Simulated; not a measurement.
## As: the effect of functional

The system is As.

```
As
1.0
     1.78774   -5.38772    0.00000
     1.78774    5.38772    0.00000
     0.00000    0.00000    4.37875
As
4
Direct
  0.39000 0.61000 0.56000
  0.89000 0.11000 0.94000
  0.61000 0.39000 0.44000
  0.11000 0.89000 0.06000
```

This isn't the form of As at room conditions, which is rhombohedral.

The cell isn't the ideal one: volume scaled by 0.94.

Alike in all runs:

| Item | Value |
| --- | --- |
| Program | unnamed code |
| Task | single point |
| Potentials or basis | all-electron LAPW, scalar-relativistic |
| Basis error allowed | 0.002 eV/atom |
| k mesh | 8 × 8 × 6 |
| Occupations | fermi-dirac, width 0.05 eV |
| Spin | no spin polarisation |

```tsv
functional	cutoff	gap on the mesh (eV)	pressure (GPa)	largest force (eV/Å)
LDA	291 eV (chosen from the basis error)	none	2.8	0.40
PBEsol	291 eV (chosen from the basis error)	?	?	?
r2SCAN	290 eV (chosen from the basis error)	0.13	6.7	0.25
```

Problem. What does the run with functional PBEsol give?

Solution. gap on the mesh none; pressure 4.6 GPa; largest force 0.53 eV/Å.

A k mesh can miss the band edges.

A gap of «none» marks a metal or a gap under the smearing width.

Runs at the PBE level aren't shown here.

Wall times with 4 atoms in the input: r2SCAN single point, 52 s; LDA single point, 55 s; PBEsol single point, 61 s. They ran on 2 threads of Arm Neoverse V1. The times give a sense of scale, and aren't a controlled comparison. The hosts were shared, so the times are rough. The program was a development build.
